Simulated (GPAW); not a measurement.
# Te2Pd (Merenskyite) (P-3m1) in GPAW: reference runs

Aim: a first look at Te2Pd (Merenskyite) with PBE, on the cell as given.

Program: GPAW 26.7.0. These are calculated values, not measurements. Logs are shortened: lines on timing, memory, paths and dates and some standing lists are left out, and cuts for length are marked. The log counts tension as positive stress, the text compression.

### 1 The structure

Symmetry: P-3m1, No. 164, trigonal system. Conventional cell: a = 4.037 Å, b = 4.037 Å, c = 5.126 Å, α = 90.00°, β = 90.00°, γ = 120.00°. Around Te (site symmetry 3m) lie 3 Pd at 2.66 Å. Pd (site symmetry -3m) is surrounded by 6 Te at 2.66 Å.

### 2 Single point, PBE

Contents of run.py:

```python
from ase import Atoms
from ase.dft.bandgap import bandgap
from ase.io import write
from ase.units import GPa
from gpaw import GPAW, PW

atoms = Atoms(['Te', 'Te', 'Pd'],
              cell=[[4.0365, 0.0, 0.0],
                    [-2.01825, 3.4957115424, 0.0],
                    [0.0, 0.0, 5.1262]],
              scaled_positions=[[0.6666666667, 0.3333333333, 0.75],
                                [0.3333333333, 0.6666666667, 0.25],
                                [0.0, 0.0, 0.0]],
              pbc=True)

calc = GPAW(mode=PW(600),
            xc='PBE',
            kpts={'size': (8, 8, 5), 'gamma': True},
            occupations={'name': 'fermi-dirac', 'width': 0.05},
            nbands=26,
            convergence={'density': 1e-05, 'energy': 1e-05},
            maxiter=150,
            txt='gpaw.txt')
atoms.calc = calc
energy = atoms.get_potential_energy()
forces = atoms.get_forces()
stress = atoms.get_stress()
calc.write('gs.gpw')
write('result.traj', atoms)
print(f'Energy: {energy:.6f} eV')
print('Forces (eV/A):')
print(forces.round(4))
print('Stress (GPa):', (stress / GPa).round(3))
print('Fermi level:', round(calc.get_fermi_level(), 4), 'eV')
print(f'Gap: {bandgap(calc)[0]:.4f} eV, direct: {bandgap(calc, direct=True)[0]:.4f} eV')
```

Potentials or basis: GPAW PAW data sets (gpaw-data 1.2.1), pw.

Started as:

```bash
$ OMP_NUM_THREADS=1 python run.py
```

gpaw.txt:

```text
__  _  _
 | _ |_)|_||  |
 |__||  | ||/\| - 26.7.0

Input parameters:
  mode=PW(ecut=600.0),
  convergence={'density': 1e-05, 'energy': 1e-05},
  kpts=MonkhorstPack(size=(8, 8, 5), gamma=True),
  maxiter=150,
  nbands=26,
  occupations=Occupations(name='fermi-dirac', width=0.05),
  xc=XC(name='PBE')

Diagonalizing LCAO Hamiltonian
Converting LCAO to pw mode

             Te

         Te

       Pd

Atoms  # Å, Bohr magnetons
|   | symbol |         x |        y |        z |    initial magnetic moments |
|---|--------|-----------|----------|----------|-----------------------------|
| 0 |     Te |  2.018250 | 1.165237 | 3.844650 | ( 0.0000,  0.0000,  0.0000) |
| 1 |     Te | -0.000000 | 2.330474 | 1.281550 | ( 0.0000,  0.0000,  0.0000) |
| 2 |     Pd |  0.000000 | 0.000000 | 0.000000 | ( 0.0000,  0.0000,  0.0000) |

Unit cell  # Å
| periodic |         x |        y |        z |  lengths |     angles |
|----------|-----------|----------|----------|----------|------------|
|      yes |  4.036500 | 0.000000 | 0.000000 | 4.036500 |  90.000000 |
|      yes | -2.018250 | 3.495712 | 0.000000 | 4.036500 |  90.000000 |
|      yes |  0.000000 | 0.000000 | 5.126200 | 5.126200 | 120.000000 |

Number of symmetries: 12
Symmetry operations  # r_c * U_cc + t_c -> r_c
|    | kind |            matrix            |
|----|------|------------------------------|
|  0 |  σ   |  1, 1, 0,  0,-1, 0,  0, 0, 1 |
|  1 |  S6  |  1, 1, 0, -1, 0, 0,  0, 0,-1 |
|  2 |  E   |  1, 0, 0,  0, 1, 0,  0, 0, 1 |
|  3 |  C2  |  1, 0, 0, -1,-1, 0,  0, 0,-1 |
|  4 |  C2  |  0, 1, 0,  1, 0, 0,  0, 0,-1 |
|  5 |  C3  |  0, 1, 0, -1,-1, 0,  0, 0, 1 |
|  6 |  S6  |  0,-1, 0,  1, 1, 0,  0, 0,-1 |
|  7 |  σ   |  0,-1, 0, -1, 0, 0,  0, 0, 1 |
|  8 |  σ   | -1, 0, 0,  1, 1, 0,  0, 0, 1 |
|  9 |  i   | -1, 0, 0,  0,-1, 0,  0, 0,-1 |
| 10 |  C3  | -1,-1, 0,  1, 0, 0,  0, 0, 1 |
| 11 |  C2  | -1,-1, 0,  0, 1, 0,  0, 0,-1 |

BZ-sampling:
  Number of BZ points: 320
  Number of IBZ points: 40

  Monkhorst-Pack size: [8, 8, 5]
  Monkhorst-Pack shift: [0.0625, 0.0625, 0.0]

K-points  # in reciprocal-cell coordinates
|     |                                coordinates |     weight |
|-----|--------------------------------------------|------------|
|   0 | (  0.00000000,   0.00000000,   0.00000000) | 0.00312500 |
|   1 | (  0.00000000,   0.00000000,   0.20000000) | 0.00625000 |
|   2 | (  0.00000000,   0.00000000,   0.40000000) | 0.00625000 |
|   3 | (  0.12500000,   0.00000000,  -0.40000000) | 0.01875000 |
|   4 | (  0.12500000,   0.00000000,  -0.20000000) | 0.01875000 |
|   5 | (  0.12500000,   0.00000000,   0.00000000) | 0.01875000 |
|   6 | (  0.12500000,   0.00000000,   0.20000000) | 0.01875000 |
|   7 | (  0.12500000,   0.00000000,   0.40000000) | 0.01875000 |
|   8 | (  0.25000000,  -0.12500000,   0.00000000) | 0.01875000 |
|   9 | (  0.25000000,  -0.12500000,   0.20000000) | 0.03750000 |
| ... |                                            |            |
|  39 | (  0.50000000,   0.50000000,   0.40000000) | 0.01875000 |

Plane wave coefficients: 2434
Cutoff: 600.0 eV

Spin-components: 1 (collinear spins)
Bands:           26
Projectors:      16
Spin-degeneracy: 2
Datatype:        complex128

Parallelization:
  kpt:    1
  domain: 1
  band:   1

Density:
  Valence electrons: 28.0
  Components: 1
  Grid points: [24 24 30]
  Charge: 0.0  # |e|

Potential:
  Grid points: [24 24 30]

species:
  Te:
    name:    Tellurium
    Z:       52.0
    valence: 6
    core:    46
    charge:  0.0  # [|e|]
    compensation charges:
      type: gauss
      rc: 0.36  # [Å]
      lmax: 2
    cutoffs:
      filter: 2.09  # [Å]
      core: 3.17  # [Å]
    projectors
    | kind |    occ | energy [eV] | rcut [Å] |
    |------|--------|-------------|----------|
    |   5s |  2.000 |     -15.089 |    1.180 |
    |   5p |  4.000 |      -5.955 |    1.196 |
    |    s |        |      12.123 |    1.180 |
    |    p |        |      21.256 |    1.196 |
    |    d |        |       0.000 |    1.238 |

    Using partial waves for Te as LCAO basis

  Pd:
    name:    Palladium
    Z:       46.0
    valence: 16
    core:    30
    charge:  0.0  # [|e|]
    compensation charges:
      type: gauss
      rc: 0.38  # [Å]
      lmax: 2
    cutoffs:
      filter: 2.38  # [Å]
      core: 2.28  # [Å]
    projectors
    | kind |    occ | energy [eV] | rcut [Å] |
    |------|--------|-------------|----------|
    |   5s |  0.000 |      -3.315 |    1.228 |
    |   4p |  6.000 |     -51.209 |    1.360 |
    |   5p |  0.000 |      -0.314 |    1.360 |
    |   4d | 10.000 |      -4.047 |    1.228 |
    |    s |        |      23.896 |    1.228 |
    |    d |        |      23.165 |    1.228 |

    Using partial waves for Pd as LCAO basis

Reference energy: -506808.857586  # eV

eigensolver:
  PPCG
  Converge bands: occupied
  niter=2

density mixing:
  MSR1-Mixer
  Pratt-step length: 0.05
  Maximum mixing coefficient: 0.75
  Old densities: 10
  SVD Regularization: 0.005
  Good broyden scale: 1.0
  Trust region scale: 1.0
  Backstep threshold: 4.0
  History deletion threshold: 6.0
  Fourier metric: weight=20.0, sigma=0.015

occupation numbers:
  Fermi-Dirac:
    width: 0.0500  # eV

poisson solver:
  ecut: 4800.0  # eV

xc functional:
  name: PBE with 2 nearest neighbor stencil

convergence criteria:
- Maximum integral of absolute [dens]ity change: 1e-05 electrons / valence electron
- Maximum [total energy] change in last 3 cyles: 1e-05 eV / valence electron
- Maximum integral of absolute [eigenst]ate change: 4e-08 eV^2 / valence electron
maximum number of iterations: 150

SCF iterations
|iter     | |      energy | eigst |  dens |
|---------|-|-------------|-------|-------|
|iter:   1| |  -14.326474 | +0.42 |       |
|iter:   2| |  -12.627948 | -1.39 | -0.86 |
|iter:   3| |  -11.258998 | -1.02 | -1.01 |
|iter:   4| |  -11.216377 | -2.52 | -1.46 |
|iter:   5| |  -11.186027 | -2.75 | -1.64 |
|iter:   6| |  -11.184471 | -4.12 | -2.26 |
|iter:   7| |  -11.184394 | -4.96 | -2.81 |
|iter:   8| |  -11.184397c| -5.91 | -3.46 |
|iter:   9| |  -11.184397c| -7.00 | -4.06 |
|iter:  10| |  -11.184398c| -7.96c| -4.61 |
|iter:  11| |  -11.184398c| -8.19c| -5.32c|

Converged in 11 steps
Energy contributions relative to reference atoms: (reference = -506808.857586)

Energy contributions:
  Kinetic:          15.605687
  Coulomb:         -18.457022
  Zero:              0.085013
  External:          0.000000
  Xc:               -8.410568
  Entropy:          -0.015017
  Spinorbit:         0.000000
  ----------------------------
  Free energy:     -11.191906
  Extrapolated:    -11.184398

dipole moment: (-6.016064, -10.420129, -15.280341)  # |e|*Ang

Fermi level: 8.219
Eigenvalues  # (at kpt = [0.000, 0.000, 0.000])
| band index |      eig [eV] | occ [0-2] |
|------------|---------------|-----------|
|          0 |       -43.021 |     2.000 |
|        ... |               |           |
|          5 |         1.947 |     2.000 |
|          6 |         2.735 |     2.000 |
|          7 |         2.735 |     2.000 |
|          8 |         4.521 |     2.000 |
|          9 |         4.521 |     2.000 |
|         10 |         5.797 |     2.000 |
|         11 |         7.988 |     1.981 |
|         12 |         7.988 |     1.981 |
|         13 |         9.040 |     0.000 |
|         14 |         9.040 |     0.000 |
|         15 |         9.953 |     0.000 |
|         16 |        11.205 |     0.000 |
|         17 |        13.460 |     0.000 |
|         18 |        14.531 |     0.000 |
|         19 |        14.531 |     0.000 |
|         20 |        17.779 |     0.000 |
|        ... |               |           |
|         25 |        18.927 |     0.000 |

No gap
No difference between direct/indirect transitions

Forces  # eV/Ang
|        x |       y |        z |
|----------|---------|----------|
|  0.00000 | 0.00000 | -0.90517 |  # Te   0
|  0.00000 | 0.00000 |  0.90517 |  # Te   1
| -0.00000 | 0.00000 |  0.00000 |  # Pd   2

Stress tensor  # eV/Ang^3
|         x |         y |         z |
|-----------|-----------|-----------|
| -0.041900 | -0.000000 |  0.000000 |
| -0.000000 | -0.041900 | -0.000000 |
|  0.000000 | -0.000000 | -0.033556 |

# Writing to gs.gpw (mode='')
```

It took 54 s on 1 thread of Arm Neoverse V1, shared host; peak memory 0.21 GiB.

What came out:

```
Free energy            : -11.1919 eV
Pressure               : 6.3 GPa
Largest force          : 0.905 eV/Å
Band gap on the k mesh : none (metal or under the smearing width)
```

Forces in eV/Å, atoms in the order of the input:
```
Te   0.000  0.000 -0.905
Te   0.000  0.000  0.905
Pd   0.000  0.000  0.000
```

Caveat: the cell's inner coordinates are idealised or old, which leaves forces on the atoms. Spin-orbit coupling is left out, which matters for the levels of Te.
